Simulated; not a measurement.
## LuF3 from a semilocal functional to hybrids

```
F Lu
1.0
     3.80615    0.00000    0.00000
    -1.90308    3.29622    0.00000
     0.00000    0.00000    4.22874
F Lu
3 1
Direct
  0.33333 0.66667 0.62706
  0.66667 0.33333 0.37294
  0.00000 0.00000 0.00000
  0.00000 0.00000 0.50000
```

All runs: unnamed code, plane waves and PAW, scalar-relativistic (no spin–orbit coupling), 4×4×4 k-mesh, Gaussian smearing of 0.05 eV, no spin polarisation. Semilocal reference PBE: gap 6.91 eV, pressure 7.9 GPa. The hybrids carry no U.

(1) How do gap and pressure depend on the exact exchange?

Results:

(1) 
| functional | gap | pressure (GPa) | cutoff (eV) | core-seconds |
| --- | --- | --- | --- | --- |
| PBE0-type hybrid with an exact-exchange fraction of 0.05 | 7.64 eV | 7.3 | 420 | 27 |
| PBE0-type hybrid with an exact-exchange fraction of 0.1 | 8.34 eV | 6.7 | 420 | 28 |
| HSE06-type hybrid with a screening parameter of 0.3 Å⁻¹ | 9.25 eV | 5.2 | 420 | 33 |
| wPBEh | 9.48 eV | 5.1 | 420 | 33 |
| HSE06 | 9.53 eV | 5.1 | 420 | 33 |
| HSE06-type hybrid with a screening parameter of 0.15 Å⁻¹ | 9.73 eV | 5.1 | 420 | 34 |
| PBE0 | 10.30 eV | 5.1 | 420 | 33 |
| PBE0-type hybrid with an exact-exchange fraction taken as 1/ε∞ | 12.21 eV | 3.5 | 420 | 130 |

In the PBE0 form the gap grows almost linearly with the exact-exchange fraction, by 1.31 eV for each tenth. HSE06 has the same quarter of exact exchange as PBE0 but screens its long-range part, and its gap is 0.77 eV narrower. The dielectric-dependent PBE0 form takes the fraction 0.403 = 1/ε∞, that is ε∞ = 2.5. On shared hosts the hybrid runs at the reference's cutoff took roughly 12 to 56 times the core time of the semilocal one on the same mesh, with some more bands.

Caveats: core times come from shared hosts and scatter; gaps are read on a coarse mesh; stress loosely converged; the structure was taken from the Materials Project database, whose cells are computed, and wasn't matched to a measured crystal.

Hardware used for the timed runs behind this: 4 threads of Arm Neoverse V2. The machines were shared, and the program was a development build.
